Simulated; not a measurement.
CuO:

```
Cu O
1.0
     4.16094    0.00000    0.00000
     0.00000    4.16094    0.00000
     0.00000    0.00000    3.88764
Cu O
3 3
Direct
  0.50000 0.00000 0.50000
  0.00000 0.50000 0.50000
  0.00000 0.00000 0.00000
  0.00000 0.00000 0.50000
  0.50000 0.00000 0.00000
  0.00000 0.50000 0.00000
```

Measurements of this composition are mostly on another form, of space group No. 15.

Base run:

| Item | Value |
| --- | --- |
| Program | unnamed code |
| Functional | r2SCAN |
| Potentials or basis | built-in PAW |
| Cutoff | 500 eV (not typed: the program's choice for these potentials) |
| k mesh | 7 × 7 × 7 |
| Occupations | fermi-dirac, width 0.05 eV |
| Spin | no spin polarisation |

Its results: band gap on the k mesh none (metal or under the smearing width); pressure -4.8 GPa.

Task: The run is repeated on the same cell with these changes: functional from r2SCAN to PBEsol; cutoff from 500 eV (not typed: the program's choice for these potentials) to 420 eV (not typed: the program's choice for these potentials); k mesh from 7 × 7 × 7 to 6 × 6 × 6. What comes out?

Result: Band gap on the k mesh none (metal or under the smearing width); pressure -5.4 GPa.

Several settings changed at once, so the effect can't be laid on one alone.

Caveats: an odd number of electrons without spin polarisation forces a metal; a magnetic or distorted state may lie lower; the run has no spin polarisation; semilocal functionals often make such compounds metallic where correlation or magnetic order opens a gap, which also shifts bond lengths; the PAW data sets come from PBE, with cores solved anew for the run's functional, which leaves a small shift of forces and pressure; the density of states is complete only up to the lowest level of the last band computed (some runs).

Time and hardware: of two timed runs behind this (inputs of 6 atoms), the shorter took 7.9 s of wall time and the longer 18 s, on 2 threads of Intel Xeon Platinum 8259CL (Skylake/Cascade Lake). Of these: r2SCAN band structure, 18 s. Launch command: `dft run input.yaml --threads 2 --pin off --max-ram 5632MiB --backend cpu --events-out ev --progress --plain --runs-dir out`. The hosts were shared with other jobs. The program was a development build.
